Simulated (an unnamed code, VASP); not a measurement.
# Al32O47 (V_O) in two plane-wave programs, part 2 of 2

Aim: how closely do two programs agree when they are given the same cell, functional and k mesh? Of the first pair: The cell is taken from a series of runs on this material, whose earlier steps may have relaxed, scaled, displaced or heated it; both programs get it as it stands.

VASP 6.6.1 and the unnamed code.

So far. Step 3 (VASP: single point, PBEsol, pair 1): The run ends at a pressure of -0.24 GPa, with forces up to 0.015 eV/Å.

**6. VASP: single point, PBEsol, start cell, pair 2**

Level of this step: PBEsol; plane waves and PAW (Al, O) (VASP).

The same cell, functional and mesh now go to VASP, with its own data sets.

Contents of INCAR:

```
SYSTEM = Al32O47
PREC = Accurate
ENCUT = 520
EDIFF = 1E-06
NELM = 120
ISMEAR = 0
SIGMA = 0.01
LREAL = Auto
ALGO = Normal
GGA = PS
NBANDS = 248
LORBIT = 11
LWAVE = .FALSE.
LCHARG = .FALSE.
ISIF = 2
ISYM = 0
LASPH = .TRUE.
GGA_COMPAT = .FALSE.
EFERMI = MIDGAP
NCORE = 2
```

Contents of POSCAR:

```
Al32O47
1.0
    4.7733054486      2.7558691857      8.6752445018
   -4.7733054486      2.7558691857      8.6752445018
    0.0000000000     -5.5117383714      8.6752445018
Al O
32 47
Direct
    0.3238917554      0.3276627272      0.3243257936
    0.4232307021      0.4234402005      0.4304112589
    0.0719105820      0.0725390773      0.0729505535
    0.1770904940      0.1777189893      0.1710546579
    0.3237600430      0.3287880053      0.8217619838
    0.4212799948      0.4260984587      0.9282487346
    0.0740430723      0.0719480880      0.5715678662
    0.1736965334      0.1728585397      0.6781999063
    0.3226770810      0.8198168567      0.3268594618
    0.4213849576      0.9281616611      0.4258500282
    0.0704721111      0.5718018554      0.0774752001
    0.1780830099      0.6720803092      0.1747069307
    0.3253783587      0.8279650936      0.8212406642
    0.4249954818      0.9221352575      0.9273872868
    0.0782070346      0.5749278134      0.5714992240
    0.1751442700      0.6716555504      0.6790361370
    0.8281942510      0.3233030334      0.3199309845
    0.9310018733      0.4244346682      0.4235334917
    0.5779038134      0.0755265770      0.0703532446
    0.6786054277      0.1745522038      0.1787441204
    0.8222069512      0.3269526614      0.8202373301
    0.9308602814      0.4236645810      0.9256414194
    0.5777181657      0.0726174497      0.5699181766
    0.6747322162      0.1723549798      0.6773655151
    0.8197822493      0.8231342242      0.3257888461
    0.9290109790      0.9233545213      0.4230746900
    0.5748441486      0.5765201361      0.0751141157
    0.6805989831      0.6736855349      0.1763928014
    0.8251785006      0.8191030462      0.8250436688
    0.9219104712      0.9294524147      0.9280400455
    0.5709633846      0.5787148265      0.5721176411
    0.6766172457      0.6787122300      0.6771204450
    0.2184912569      0.0322471521      0.3735667618
    0.4686865183      0.1253185907      0.2768637176
    0.0231535602      0.3765774125      0.2252658212
    0.3720121956      0.2197068366      0.0322403270
    0.1201442983      0.2799916008      0.4725772559
    0.2755095847      0.4701336267      0.1300669773
    0.2185394814      0.0308288876      0.8729054756
    0.4743258345      0.1200639884      0.7787126870
    0.0321003884      0.3758873129      0.7201649401
    0.3784303764      0.2173260834      0.5284769838
    0.1280922933      0.2743221978      0.9701116663
    0.2751672296      0.4691627763      0.6276197987
    0.2230935106      0.5233047616      0.3786420650
    0.4700050874      0.6292238946      0.2745651512
    0.0286754738      0.8792391018      0.2182784670
    0.3718440593      0.7235919242      0.0319097642
    0.1265755087      0.7762301418      0.4757145743
    0.2773743669      0.9680906924      0.1257931222
    0.2260741536      0.5254474108      0.8763288088
    0.4752095198      0.6275148788      0.7743408527
    0.0233056775      0.8751262961      0.7235396027
    0.3726188660      0.7189197717      0.5321619966
    0.1249636265      0.7817412063      0.9677091963
    0.2770601422      0.9707094458      0.6298720158
    0.7186443686      0.0256235603      0.3781211862
    0.9755294855      0.1203568920      0.2777924850
    0.5250548403      0.3725399829      0.2236415866
    0.8765107757      0.2235041677      0.0229505244
    0.7749916139      0.4722663818      0.1234238331
    0.7179257503      0.0288854122      0.8746993318
    0.9734960186      0.1290078451      0.7751377401
    0.5298006316      0.3785427648      0.7199680589
    0.8711676224      0.2248649642      0.5307803518
    0.6275580793      0.2745532238      0.9697667745
    0.7782887864      0.4740970652      0.6271000806
    0.7239070252      0.5255120115      0.3719761870
    0.9684716711      0.6232182575      0.2820324773
    0.5259049207      0.8793287730      0.2227319500
    0.8704117563      0.7220868675      0.0297034936
    0.6212586545      0.7779634806      0.4717337782
    0.7768618566      0.9679244253      0.1274376072
    0.7266019838      0.5269499795      0.8713449196
    0.9683274348      0.6257975009      0.7771050619
    0.5315671744      0.8755635974      0.7175355700
    0.8776174409      0.7179796368      0.5309135925
    0.6250368906      0.7733617794      0.9735229509
    0.7757544255      0.9714259596      0.6299284094
```

Contents of KPOINTS:

```
Points of the shifted mesh
1
Reciprocal
 0.2500000000  0.2500000000  0.2500000000 1
```

Potentials, in the order of the species: Al and O (PBE family, release 64).

Run with:

```bash
$ mpirun -np 8 vasp_std
```

Numbers of over 12 decimals in the logs are rounded to 6 here.

The program printed:

```text
[banner, memory and clock lines left out]
running    8 mpi-ranks, on    1 nodes
[...]
[... a notice as in an earlier step ...]

 LDA part: xc-table for (Slater+PW92), standard interpolation
 POSCAR, INCAR and KPOINTS ok, starting setup
[...]
entering main loop
       N       E                     dE             d eps       ncg     rms          rms(c)
DAV:   1     0.196177224541E+04    0.19618E+04   -0.19957E+05   504   0.145E+03
DAV:   2    -0.530539866136E+03   -0.24923E+04   -0.24311E+04   584   0.316E+02
DAV:   3    -0.671735516770E+03   -0.14120E+03   -0.14051E+03   608   0.781E+01
DAV:   4    -0.673293597032E+03   -0.15581E+01   -0.15546E+01   592   0.895E+00
[...]
DAV:  13    -0.615677547554E+03    0.14904E-04   -0.18354E-04   608   0.389E-02    0.130E-02
DAV:  14    -0.615677548421E+03   -0.86655E-06   -0.36700E-05   576   0.144E-02    0.845E-03
DAV:  15    -0.615677548367E+03    0.53584E-07   -0.43262E-06   504   0.478E-03
   1 F= -.61567755E+03 E0= -.61567755E+03  d E =0.000000E+00
```

From OUTCAR (step 6):

```text
  FREE ENERGIE OF THE ION-ELECTRON SYSTEM (eV)
  ---------------------------------------------------
  free  energy   TOTEN  =      -615.6775483672 eV

  energy  without entropy=     -615.6775483672  energy(sigma->0) =     -615.67754837
```

The run ends at a pressure of 0.71 GPa, with forces up to 1.7 eV/Å.

**7. Comparison**

Forces on 10 of the 79 atoms, those with the largest forces and the largest differences (eV/Å; atoms numbered as in POSCAR):

```csv
atom,"unnamed code x, y, z","VASP x, y, z"
Al1,"0.911, -0.791, -0.721","0.908, -0.792, -0.720"
Al2,"1.200, 0.625, 0.483","1.204, 0.631, 0.489"
Al5,"1.352, -0.377, -0.495","1.367, -0.380, -0.503"
Al17,"-0.625, -1.338, -0.333","-0.635, -1.339, -0.342"
Al18,"-0.921, -1.439, -0.111","-0.931, -1.436, -0.114"
Al27,"0.439, -0.030, -0.791","0.435, -0.049, -0.818"
Al28,"-1.223, -0.521, -0.387","-1.243, -0.522, -0.382"
O35,"0.706, 0.695, -0.479","0.725, 0.683, -0.499"
O47,"0.564, -1.131, -0.801","0.570, -1.139, -0.807"
O56,"-0.206, 0.888, -0.907","-0.222, 0.904, -0.917"
```

The forces differ by 8.0 meV/Å r.m.s., which is 1.5 % of the r.m.s. force of 0.541 eV/Å (both taken over all components).

**8. The unnamed code: relaxation, PBEsol**

This run makes the geometry at which the two programs are then compared.

The structure compared here is the end of the unnamed-code relaxation.

This is the run of step 5 again, met here at its other cell.

**9. VASP: single point, PBEsol, relaxed atoms in a fixed cell, pair 3**

The same cell, functional and mesh now go to VASP, with its own data sets.

INCAR is that of step 6.

Contents of POSCAR:

```
Al32O47
1.0
    4.7733054411      2.7558691780      8.6752445000
   -4.7733054466      2.7558691825      8.6752445016
    0.0000000011     -5.5117383730      8.6752444984
Al O
32 47
Direct
    0.3237700000      0.3247000000      0.3245500000
    0.4367050000      0.4192500000      0.4275400000
    0.0734800000      0.0739100000      0.0739100000
    0.1729400000      0.1776200000      0.1770900000
    0.3232300000      0.3241450000      0.8241800000
    0.4252950000      0.4257000000      0.9267100000
    0.0738600000      0.0734450000      0.5741200000
    0.1754500000      0.1755700000      0.6762450000
    0.3235150000      0.8240900000      0.3237550000
    0.4255900000      0.9260750000      0.4259550000
    0.0732800000      0.5730200000      0.0746750000
    0.1760300000      0.6750150000      0.1766700000
    0.3236050000      0.8231300000      0.8242700000
    0.4253150000      0.9253750000      0.9265150000
    0.0763700000      0.5726000000      0.5720700000
    0.1758300000      0.6757800000      0.6757800000
    0.8126050000      0.3221500000      0.3304400000
    0.9255400000      0.4251400000      0.4249900000
    0.5728700000      0.0739450000      0.0745500000
    0.6760450000      0.1754900000      0.1758400000
    0.8237200000      0.3237350000      0.8236150000
    0.9257950000      0.4259350000      0.9256000000
    0.5734200000      0.0717100000      0.5750650000
    0.6758900000      0.1746250000      0.6779800000
    0.8240150000      0.8229800000      0.3239900000
    0.9260800000      0.9255100000      0.4255450000
    0.5736300000      0.5736600000      0.0739400000
    0.6756800000      0.6757500000      0.1760300000
    0.8239950000      0.8231750000      0.8243150000
    0.9257050000      0.9254200000      0.9265600000
    0.5732650000      0.5738500000      0.5742000000
    0.6764400000      0.6751400000      0.6757450000
    0.2212200000      0.0279800000      0.3750850000
    0.4715600000      0.1250800000      0.2780400000
    0.0258100000      0.3752700000      0.2230600000
    0.3740800000      0.2219700000      0.0279300000
    0.1246550000      0.2773400000      0.4723500000
    0.2776800000      0.4716000000      0.1252000000
    0.2221500000      0.0277100000      0.8748300000
    0.4728650000      0.1258300000      0.7758500000
    0.0280900000      0.3746050000      0.7217100000
    0.3760100000      0.2203150000      0.5280650000
    0.1243800000      0.2779400000      0.9720000000
    0.2790400000      0.4710500000      0.6247400000
    0.2235000000      0.5266300000      0.3744200000
    0.4723300000      0.6251100000      0.2772550000
    0.0275400000      0.8747000000      0.2219250000
    0.3747400000      0.7216750000      0.0278850000
    0.1249300000      0.7776900000      0.4717500000
    0.2769800000      0.9725450000      0.1248600000
    0.2217700000      0.5277650000      0.8749900000
    0.4718200000      0.6243000000      0.7779850000
    0.0271600000      0.8748600000      0.7219800000
    0.3744350000      0.7221250000      0.5280150000
    0.1246550000      0.7774700000      0.9722200000
    0.2776400000      0.9714550000      0.6253150000
    0.7215200000      0.0285050000      0.3752750000
    0.9702700000      0.1249500000      0.2786400000
    0.5289800000      0.3741000000      0.2214050000
    0.8748750000      0.2216750000      0.0275650000
    0.7769800000      0.4724350000      0.1245800000
    0.7214800000      0.0271200000      0.8758150000
    0.9716700000      0.1243750000      0.7782350000
    0.5277900000      0.3744150000      0.7211850000
    0.8733000000      0.2216250000      0.5293750000
    0.6247150000      0.2774700000      0.9717200000
    0.7777500000      0.4716500000      0.6246100000
    0.7203300000      0.5282850000      0.3755900000
    0.9716300000      0.6244900000      0.2780900000
    0.5274600000      0.8749500000      0.2221500000
    0.8745700000      0.7218050000      0.0280150000
    0.6245950000      0.7779700000      0.4722200000
    0.7774900000      0.9717050000      0.1253900000
    0.7218500000      0.5275400000      0.8747400000
    0.9723300000      0.6248300000      0.7771450000
    0.5278300000      0.8738750000      0.7225700000
    0.8752300000      0.7217600000      0.5277200000
    0.6246550000      0.7783050000      0.9713850000
    0.7764450000      0.9738400000      0.6238600000
```

KPOINTS is that of step 6.

Run with:

```bash
$ mpirun -np 8 vasp_std
```

The program printed:

```text
[... set-up lines as in an earlier step ...]
 entering main loop
       N       E                     dE             d eps       ncg     rms          rms(c)
DAV:   1     0.195644576546E+04    0.19564E+04   -0.19956E+05   504   0.145E+03
DAV:   2    -0.532216209610E+03   -0.24887E+04   -0.24269E+04   584   0.316E+02
DAV:   3    -0.672609099834E+03   -0.14039E+03   -0.13972E+03   608   0.779E+01
DAV:   4    -0.674151560422E+03   -0.15425E+01   -0.15389E+01   584   0.890E+00
[...]
DAV:  13    -0.616996936227E+03    0.23634E-05   -0.11402E-04   592   0.311E-02    0.139E-02
DAV:  14    -0.616996935654E+03    0.57344E-06   -0.16149E-05   624   0.123E-02    0.595E-03
DAV:  15    -0.616996935714E+03   -0.60769E-07   -0.25028E-06   400   0.393E-03
   1 F= -.61699694E+03 E0= -.61699694E+03  d E =0.000000E+00
```

From OUTCAR (step 9):

```text
  FREE ENERGIE OF THE ION-ELECTRON SYSTEM (eV)
  ---------------------------------------------------
  free  energy   TOTEN  =      -616.9969357144 eV

  energy  without entropy=     -616.9969357144  energy(sigma->0) =     -616.99693571
```

The run ends at a pressure of -0.24 GPa, with forces up to 0.016 eV/Å.

**10. Side by side**

Both answers:

```csv
quantity,unnamed code,VASP,difference
gap on the k mesh (eV),4.137,4.154,-0.017
```

A gap on the mesh is an upper bound, since the band edges may lie between its points.

**11. Results**

```
difference in gap on the k mesh (single point, PBEsol, pair 1)                                : -0.017 eV
r.m.s. force difference (single point, PBEsol, start cell, pair 2)                            : 1.5 % of the r.m.s. force
difference in gap on the k mesh (single point, PBEsol, relaxed atoms in a fixed cell, pair 3) : -0.017 eV
```

What this shows: The r.m.s. force difference is 1.5 % of the r.m.s. force (single point, PBEsol, start cell, pair 2), within the 3 % picked in this series as the mark of a large difference. 1 further pair of this series is not shown here. Such differences can come from data sets, numerical settings and the points named under the comparisons, not from the functional's error against experiment.

[Lines on the potential files, build, host, timing and source positions are cut from VASP's logs without a mark.]

[Logs are printed without paths, hosts, clocks, repeated set-up lines and the standing remarks that a program may print on its own settings, such as how far it seeks lower states.]

[Hosts, paths, dates, database ids (printed as entryN), source tags and the programs' standing remarks are cut or masked in the printed files.]

[VASP runs that did not converge can be left out without a line of their own.]
